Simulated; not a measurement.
Runs of the program on YRh. Symmetry: Pm-3m, No. 221, cubic system. Conventional cell: a = 3.407 Å, b = 3.407 Å, c = 3.407 Å, α = 90.00°, β = 90.00°, γ = 90.00°. Rh (site symmetry m-3m) has 8 Y at 2.95 Å as nearest neighbours. Y (site symmetry m-3m) has 8 Rh at 2.95 Å as nearest neighbours.

```csv
level,pressure (GPa),relaxed volume (Å³/atom)
RPBE,0.0,20.81
PBEsol,0.0,19.39
BLYP,0.0,(a)
revPBE,0.0,20.66
LDA,0.0,(b)
```

Alike in all rows: task relaxation of cell and atoms; potentials or basis all-electron LAPW, scalar-relativistic; no spin polarisation; cell relaxed; k mesh 8 × 8 × 8; smearing fermi-dirac 0.05 eV; basis error allowed 0.001 eV/atom.

Fill in the values left out.

(a) 21.17; (b) 18.84.

Runs at the PBE level aren't shown here.

Timing: 5 timed runs behind this (inputs of 2 atoms) took 44 to 52 s of wall time each (median 47 s), on one thread of Arm Neoverse V1. The hosts were shared, so the times are rough. The program was a development build.
